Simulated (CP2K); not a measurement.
The system is ScBi.

```
CELL_PARAMETERS angstrom
4.25975 0.00000 0.00000
2.12987 3.68905 0.00000
2.12987 1.22968 3.47807
ATOMIC_POSITIONS crystal
Bi 0.00000 0.00000 0.00000
Sc 0.50000 0.50000 0.50000
```

The cell comes from a database or a generator and needn't be the stable form of this composition.

Base run:

* Program: CP2K 2026.2
* Functional: optB88-vdW
* Potentials or basis: POTENTIAL_UZH Bi GTH-PBE-q5, Sc GTH-PBE-q11; TZVP-MOLOPT-PBE-GTH basis
* Density cutoff: 9184 eV
* k mesh: 8 × 8 × 8
* Occupations: fermi-dirac, width 0.05 eV
* Spin: no spin polarisation

Its results: band gap on the k mesh none (metal or under the smearing width); pressure 1.2 GPa.

Problem. The run is repeated on the same cell with these changes: functional from optB88-vdW to PBEsol. What comes out?

Solution. Band gap on the k mesh none (metal or under the smearing width); pressure -0.7 GPa.

Caveats: the potentials were made for another functional, which shifts forces and pressure; spin-orbit coupling is left out, which moves the levels of the heavy elements; the basis of atomic orbitals isn't converged, which shifts pressures, moduli and gaps.

Wall times with 2 atoms in the input: PBEsol band structure, 63 s; optB88-vdW single point, 78 s. They ran on one thread of Arm Neoverse V1. Launch command of the longer: `OMP_NUM_THREADS=1 cp2k.psmp -i scbi_scf.inp -o scbi_scf.out`. This isn't a like-for-like benchmark. The hosts were shared with other jobs, which can slow a run.
